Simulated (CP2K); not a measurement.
Wanted: the native input for a CP2K 2026.2 run.

```
Task                                : single point
Functional                          : PBE
Potentials or basis                 : POTENTIAL_UZH Au GTH-PBE-q11, In GTH-PBE-q13; TZVP-MOLOPT-PBE-GTH basis
Density cutoff                      : 6803 eV
k mesh                              : 7 × 7 × 7
Occupations                         : fermi-dirac, width 0.05 eV
Spin                                : no spin polarisation
SCF solver                          : diagonalisation with k points
Quickstep method                    : GPW
EPS_DEFAULT                         : 1.0E-10
EPS_SCF                             : 1.0E-6
MAX_SCF                             : 100
SCF_GUESS                           : ATOMIC
k points reduced by the point group : yes
Mesh centred on Gamma               : yes
CHOLESKY                            : OFF
EPS_EIGVAL                          : 1.0E-7
MIXING METHOD                       : BROYDEN_MIXING
MIXING ALPHA                        : 0.4
NBUFFER                             : 8
NGRIDS                              : 4
Basis sets                          : Au TZVP-MOLOPT-PBE-GTH-q11, In TZVP-MOLOPT-PBE-GTH-q13
Potentials                          : Au GTH-PBE-q11 of POTENTIAL_UZH, In GTH-PBE-q13 of POTENTIAL_UZH
ADDED_MOS                           : [15]
REL_CUTOFF (Ry)                     : 60 Ry
MIXING BETA (1/bohr)                : 1.5 1/bohr
CUTOFF of the grids                 : 500 Ry
```

The system is In2Au.

```
Au In
1.0
     4.59761    0.00000    0.00000
     2.29880    3.98165    0.00000
     2.29880    1.32722    3.75393
Au In
1 2
Direct
  0.00000 0.00000 0.00000
  0.75000 0.75000 0.75000
  0.25000 0.25000 0.25000
```

The input as run:

in2au_scf.inp

```
&GLOBAL
  PROJECT in2au_scf
  RUN_TYPE ENERGY_FORCE
  PRINT_LEVEL LOW
&END GLOBAL
&FORCE_EVAL
  METHOD QS
  STRESS_TENSOR ANALYTICAL
  &DFT
    BASIS_SET_FILE_NAME BASIS_MOLOPT_UZH
    POTENTIAL_FILE_NAME POTENTIAL_UZH
    &MGRID
      CUTOFF 500
      REL_CUTOFF 60
      NGRIDS 4
    &END MGRID
    &QS
      METHOD GPW
      EPS_DEFAULT 1.0E-10
    &END QS
    &KPOINTS
      SCHEME MONKHORST-PACK 7 7 7
      GAMMA_CENTERED T
      SYMMETRY T
      SYMMETRY_BACKEND SPGLIB
    &END KPOINTS
    &SCF
      SCF_GUESS ATOMIC
      EPS_SCF 1.0E-6
      MAX_SCF 100
      ADDED_MOS 15
      CHOLESKY OFF
      EPS_EIGVAL 1.0E-7
      &DIAGONALIZATION ON
        ALGORITHM STANDARD
      &END DIAGONALIZATION
      &MIXING ON
        METHOD BROYDEN_MIXING
        ALPHA 0.4
        BETA 1.5
        NBUFFER 8
      &END MIXING
      &SMEAR ON
        METHOD FERMI_DIRAC
        ELECTRONIC_TEMPERATURE [K] 580.226
      &END SMEAR
    &END SCF
    &XC
      &XC_FUNCTIONAL
        &GGA_X_PBE
        &END GGA_X_PBE
        &GGA_C_PBE
        &END GGA_C_PBE
      &END XC_FUNCTIONAL
    &END XC
    &PRINT
      &KPOINTS ON
      &END KPOINTS
      &MULLIKEN ON
      &END MULLIKEN
      &MO ON
        ENERGIES T
        OCCUPATION_NUMBERS T
        &EACH
          QS_SCF 0
        &END EACH
        ADD_LAST NUMERIC
      &END MO
      &LOWDIN ON
      &END LOWDIN
      &HIRSHFELD ON
        SHAPE_FUNCTION DENSITY
      &END HIRSHFELD
    &END PRINT
  &END DFT
  &SUBSYS
    &CELL
      A 4.5976082913 0.0000000000 0.0000000000
      B 2.2988041456 3.9816455769 0.0000000000
      C 2.2988041456 1.3272151923 3.7539314503
      PERIODIC XYZ
    &END CELL
    &COORD
      SCALED
      Au  0.0000000000 0.0000000000 0.0000000000
      In  0.7500000000 0.7500000000 0.7500000000
      In  0.2500000000 0.2500000000 0.2500000000
    &END COORD
    &KIND Au
      BASIS_SET TZVP-MOLOPT-PBE-GTH-q11
      POTENTIAL GTH-PBE-q11
    &END KIND
    &KIND In
      BASIS_SET TZVP-MOLOPT-PBE-GTH-q13
      POTENTIAL GTH-PBE-q13
    &END KIND
    &PRINT
      &ATOMIC_COORDINATES ON
      &END ATOMIC_COORDINATES
      &CELL ON
      &END CELL
    &END PRINT
  &END SUBSYS
  &PRINT
    &FORCES ON
    &END FORCES
    &STRESS_TENSOR ON
    &END STRESS_TENSOR
  &END PRINT
&END FORCE_EVAL
```

Potentials or basis: POTENTIAL_UZH Au GTH-PBE-q11, In GTH-PBE-q13; TZVP-MOLOPT-PBE-GTH basis.

The run is started by

```sh
$ OMP_NUM_THREADS=1 cp2k.psmp -i in2au_scf.inp -o in2au_scf.out
```

Results of the run:

```json
{"Pressure": "7.3 GPa", "Band gap on the k mesh": "none (metal or under the smearing width)", "Mulliken charges": "Au -0.07; In +0.04 e", "Hirshfeld charges": "Au -0.05; In +0.02 e"}
```

Caveat: Mulliken charges move with the basis; the basis of atomic orbitals isn't converged, which shifts pressures, moduli and gaps.

Run time: 2.5 min on 1 thread of Arm Neoverse V2, with other jobs on the host, peak memory 0.56 GiB.
